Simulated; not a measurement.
NiAgO2: what changed settings do

The reference input for the program (plane-wave DFT with PAW):

```yaml
crystal:
  lattice:
    - [1.4695002897, 0.8484163879, 6.12333]
    - [-1.4695002897, 0.8484163879, 6.12333]
    - [0.0, -1.6968327757, 6.12333]
  atoms:
    - { symbol: Ni, position: [0.5, 0.5, 0.5], spin: 2.0 }
    - { symbol: Ag, position: [0.0, 0.0, 0.0] }
    - { symbol: O, position: [0.1155, 0.1155, 0.1155] }
    - { symbol: O, position: [0.8845, 0.8845, 0.8845] }
basis:
  ecutwfc: 420
kpoints:
  mp_grid: { grid: [6, 6, 6] }
hamiltonian:
  xc: pbe
scf:
  occupations: { method: gaussian, width: 0.1 }
  lower_state_search: "off"
output:
  forces: true
  stress: true
  eigenvalues: true
  populations: true
magnetization:
  spin_polarized: true
```

Command:

```bash
dft run input.yaml --threads 1 --pin off --max-ram 1331MiB --backend cpu --events-out ev --progress --plain --runs-dir out
```

The run converges in 13 SCF iterations on 32 irreducible k-points: pressure 4.29 GPa, largest force 0.455 eV/Å, no gap, cell moment 0.88 μB.

Settings here are deliberately varied, not converged. Each trial's input is given as a difference from the reference's; energies are extrapolated to zero smearing where there is one, and pressure is positive in compression. Charged cells sit in a uniform background, and their pressures hang on that convention.

Trial 1 (origin moved):

```diff
 crystal:
   atoms:
-    - { symbol: Ni, position: [0.5, 0.5, 0.5], spin: 2.0 }
-    - { symbol: Ag, position: [0.0, 0.0, 0.0] }
-    - { symbol: O, position: [0.1155, 0.1155, 0.1155] }
-    - { symbol: O, position: [0.8845, 0.8845, 0.8845] }
+    - { symbol: Ni, position: [0.587, 1.363, 0.595], spin: 0.73 }
+    - { symbol: Ag, position: [0.087, 0.863, 0.095] }
+    - { symbol: O, position: [0.2025, 0.9785, 0.2105] }
+    - { symbol: O, position: [0.9715, 1.7475, 0.9795] }
 kpoints:
-  mp_grid: { grid: [6, 6, 6] }
+  mp_grid: { kspacing: 1.0 }
 scf:
-  occupations: { method: gaussian, width: 0.1 }
+  occupations: { method: methfessel_paxton, width: "0.02 Ry" }
+  algorithm: density_mixing
+  max_iter: 84
 output:
+  polarization: {}
```

How does this run end?

The program refuses the input:

```text
Error: output.polarization with scf.occupations: <smearing|tetrahedron|explicit> — the Berry phase is that of a manifold of filled bands, the same in number at every k-point — a smearing, tetrahedron or explicit fill defines no such manifold; use scf.occupations.method: fixed on an insulating deck
```

Next try, with these keys changed back:

```diff
 scf:
-  occupations: { method: methfessel_paxton, width: "0.02 Ry" }
+  occupations: { method: gaussian, width: 0.1 }
```

The message stays the same; the change is kept.

Trial 2:

```diff
 crystal:
   atoms:
-    - { symbol: Ni, position: [0.5, 0.5, 0.5], spin: 2.0 }
+    - { symbol: Ni, position: [0.5, 0.5, 0.5], spin: 0.73 }
+total_charge: 0.1
 kpoints:
-  mp_grid: { grid: [6, 6, 6] }
+  mp_grid: { kspacing: 1.1 }
```

How does this run end?

The run converges in 18 SCF iterations on 6 irreducible k-points: pressure 1.24 GPa (with the neutralising background of the charged cell), largest force 0.247 eV/Å, no gap, cell moment 0.00 μB. It warns that the count of filled bands differs between k-points; that the starting moments were lost.

Trial 3:

```diff
 crystal:
   atoms:
-    - { symbol: Ni, position: [0.5, 0.5, 0.5], spin: 2.0 }
+    - { symbol: Ni, position: [0.5, 0.5, 0.5] }
 kpoints:
-  mp_grid: { grid: [6, 6, 6] }
+  mp_grid: { grid: [3, 3, 3] }
 scf:
-  lower_state_search: "off"
 output:
-  populations: true
 magnetization:
+  initial_magnetization: 6.0
+  spin_locking: { lock_magnetization: hard }
```

How does this run end?

The run converges in 17 SCF iterations on 6 irreducible k-points: energy 2.32 eV per atom above the reference, pressure 32.65 GPa, largest force 0.245 eV/Å, no gap, cell moment 6.00 μB. It warns that an atom started with the most moment that its open shells hold, not with the one typed; that the SCF threshold is loose for the stress.

Trial 4:

```diff
 crystal:
   atoms:
-    - { symbol: Ni, position: [0.5, 0.5, 0.5], spin: 2.0 }
+    - { symbol: Ni, position: [0.5, 0.5, 0.5] }
-basis:
-  ecutwfc: 420
+basis: {}
 kpoints:
-  mp_grid: { grid: [6, 6, 6] }
+  mp_grid: { grid: [7, 1, 3] }
 hamiltonian:
-  xc: pbe
+  xc: blyp
 scf:
-  lower_state_search: "off"
 output:
-  populations: true
 magnetization:
+  initial_magnetization: 5.0
```

How does this run end?

The run converges in 14 SCF iterations on 11 irreducible k-points: pressure 10.14 GPa, largest force 0.613 eV/Å, no gap, cell moment 0.71 μB. It warns that an atom started with the most moment that its open shells hold, not with the one typed; that the mesh lowers the symmetry. Forces of BLYP on these PAW sets can be off by 10 %.

Trial 5 (volume scaled):

```diff
 crystal:
   lattice:
-    - [1.4695002897, 0.8484163879, 6.12333]
-    - [-1.4695002897, 0.8484163879, 6.12333]
-    - [0.0, -1.6968327757, 6.12333]
+    - [1.5572272559, 0.8990655754, 6.488883629]
+    - [-1.5572272559, 0.8990655754, 6.488883629]
+    - [0.0, -1.7981311507, 6.488883629]
   atoms:
-    - { symbol: Ni, position: [0.5, 0.5, 0.5], spin: 2.0 }
+    - { symbol: Ni, position: [0.5, 0.5, 0.5], spin: 0.73 }
 basis:
-  ecutwfc: 420
+  ecutwfc: "16 Ha"
 kpoints:
-  mp_grid: { grid: [6, 6, 6] }
+  mp_grid: { grid: [3, 3, 3] }
 scf:
-  lower_state_search: "off"
+  lower_state_search: standard
+  mixing: { q_tf: 0.32 }
+  max_iter: 50
 output:
-  eigenvalues: true
+  eigenvalues: false
```

How does this run end?

The run converges in 28 SCF iterations on 6 irreducible k-points: energy 69.8 meV per atom above the reference, pressure -17.67 GPa, largest force 0.466 eV/Å, cell moment 0.12 μB.

Trial 6:

```diff
 crystal:
   atoms:
-    - { symbol: Ni, position: [0.5, 0.5, 0.5], spin: 2.0 }
+    - { symbol: Ni, position: [0.5, 0.5, 0.5], spin: 0.73 }
 kpoints:
-  mp_grid: { grid: [6, 6, 6] }
+  mp_grid: { grid: [3, 7, 5] }
```

How does this run end?

The run converges in 27 SCF iterations on 53 irreducible k-points: energy 1.30 meV per atom below the reference, pressure 4.23 GPa, largest force 0.502 eV/Å, no gap, cell moment 0.92 μB. It warns that the mesh lowers the symmetry.

Trial 7:

```diff
 crystal:
   atoms:
-    - { symbol: Ni, position: [0.5, 0.5, 0.5], spin: 2.0 }
+    - { symbol: Ni, position: [0.5, 0.5, 0.5], spin: 0.73 }
 basis:
-  ecutwfc: 420
+  ecutwfc: 240
 scf:
-  lower_state_search: "off"
+  lower_state_search: standard
+  max_iter: 80
+  convergence: { dr2_threshold: "1e-9 eV" }
```

What does the program give?

The run converges in 15 SCF iterations on 32 irreducible k-points: energy 2.46 eV per atom above the reference, pressure -0.03 GPa (unreliable at so low a cutoff), largest force 0.220 eV/Å (unreliable too), no gap, cell moment 0.81 μB. It warns that the cutoff lies under the recommended one, 420 eV for these potentials; that the SCF threshold is loose for the stress.

Trial 8:

```diff
 crystal:
   atoms:
-    - { symbol: Ni, position: [0.5, 0.5, 0.5], spin: 2.0 }
+    - { symbol: Ni, position: [0.5, 0.5, 0.5], spin: 0.73 }
 basis:
-  ecutwfc: 420
+  ecutwfc: "35 Ry"
```

How does this run end?

The run converges in 19 SCF iterations on 32 irreducible k-points: energy 3.59 meV per atom below the reference, pressure 4.28 GPa, largest force 0.456 eV/Å, no gap, cell moment 0.88 μB.

Wall-clock times with 4 atoms in the input, where recorded: BLYP single point, 10 s; PBE single point (7 runs), 5.7 to 42 s each. They ran on one thread (processor not recorded). The times give a sense of scale, and aren't a controlled comparison. The program was a development build.
